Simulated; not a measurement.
Clean, relaxed (111) surface of Al, space group Fm-3m (No. 225) (top face towards +c; atoms held fixed, by place in the list: 1, 2, 3, 4, 5, 6, 7, 8):

```yaml
crystal:
  lattice:
    - [5.63242, 0.00000, 0.00000]
    - [-2.81621, 4.87782, 0.00000]
    - [0.00000, 0.00000, 23.89828]
  atoms:
    - { symbol: Al, position: [0.33333, 0.16667, 0.35567] }
    - { symbol: Al, position: [0.33333, 0.66667, 0.35567] }
    - { symbol: Al, position: [0.83333, 0.16667, 0.35567] }
    - { symbol: Al, position: [0.83333, 0.66667, 0.35567] }
    - { symbol: Al, position: [0.66667, 0.33333, 0.45189] }
    - { symbol: Al, position: [0.66667, 0.83333, 0.45189] }
    - { symbol: Al, position: [0.16667, 0.33333, 0.45189] }
    - { symbol: Al, position: [0.16667, 0.83333, 0.45189] }
    - { symbol: Al, position: [0.00000, 0.50000, 0.54755] }
    - { symbol: Al, position: [0.00000, 0.00000, 0.54755] }
    - { symbol: Al, position: [0.50000, 0.50000, 0.54755] }
    - { symbol: Al, position: [0.50000, 0.00000, 0.54755] }
    - { symbol: Al, position: [0.33333, 0.66667, 0.64503] }
    - { symbol: Al, position: [0.33333, 0.16667, 0.64503] }
    - { symbol: Al, position: [0.83333, 0.66667, 0.64503] }
    - { symbol: Al, position: [0.83333, 0.16667, 0.64503] }
```

Theory: DFT PBE+D3(BJ), scalar-relativistic, plane waves, PAW. Cutoff 420 eV; k points 6×6×1 on the computed 16-atom cell (Γ-centred); Gaussian smearing, width 0.10 eV; no spin polarisation. A dipole correction removes the field between periodic images along c.

E_ads counts from the clean slab and the free adsorbate (spin-polarised where it has unpaired electrons); negative means bound. With the adsorbate the cell is lengthened along c to keep the vacuum.

**Question.** BCl$_{2}$ is put at the top (Al) at (0.33, 0.67) site, one adsorbate per 27.5 Å². What structure does it relax to?

**Answer.** E_ads = -2.48 eV. Contacts: B–Al 2.22 Å, B–Al 2.22 Å, Cl–Al 2.47 Å. Bonds within the adsorbate: B–Cl 1.80 Å, B–Cl 1.88 Å.

```yaml
crystal:
  lattice:
    - [5.63242, 0.00000, 0.00000]
    - [-2.81621, 4.87782, 0.00000]
    - [0.00000, 0.00000, 26.76828]
  atoms:
    - { symbol: Al, position: [0.33333, 0.16667, 0.31754] }
    - { symbol: Al, position: [0.33333, 0.66667, 0.31754] }
    - { symbol: Al, position: [0.83333, 0.16667, 0.31754] }
    - { symbol: Al, position: [0.83333, 0.66667, 0.31754] }
    - { symbol: Al, position: [0.66667, 0.33333, 0.40344] }
    - { symbol: Al, position: [0.66667, 0.83333, 0.40344] }
    - { symbol: Al, position: [0.16667, 0.33333, 0.40344] }
    - { symbol: Al, position: [0.16667, 0.83333, 0.40344] }
    - { symbol: Al, position: [0.99880, 0.49757, 0.48745] }
    - { symbol: Al, position: [0.99545, 0.99673, 0.48811] }
    - { symbol: Al, position: [0.50035, 0.50078, 0.48902] }
    - { symbol: Al, position: [0.50133, 0.99663, 0.48814] }
    - { symbol: Al, position: [0.32921, 0.66725, 0.57516] }
    - { symbol: Al, position: [0.33137, 0.16284, 0.57084] }
    - { symbol: Al, position: [0.83765, 0.66728, 0.57507] }
    - { symbol: Al, position: [0.83973, 0.17956, 0.57545] }
    - { symbol: B, position: [0.61508, 0.73061, 0.63760] }
    - { symbol: Cl, position: [0.48686, 0.47259, 0.68556] }
    - { symbol: Cl, position: [0.79176, 0.08327, 0.66591] }
```

Each end is the local minimum or symmetric point that its start leads to. The slab is only 6.9 Å thick, so the energies aren't converged with thickness.

Spin polarisation was left out, and a magnetic state may lie lower.

Wall times, where recorded: PBE+D3(BJ) cell relaxation, 2.6 s on 2 threads; PBE+D3(BJ) relaxation (5 runs, 3 to 19 atoms), 33 s to 8 min each on 1 to 2 threads. They ran on Intel Xeon 6975P-C (Granite Rapids) or Intel Xeon Platinum 8259CL (Skylake/Cascade Lake), where recorded. Launch command of the longest: `dft run input.yaml --threads 2 --pin off --max-ram 5120MiB --backend cpu --events-out ev --progress --plain --runs-dir out`. Each time covers all that its run computed. Some hosts were shared, so the times are rough. The program was a development build.
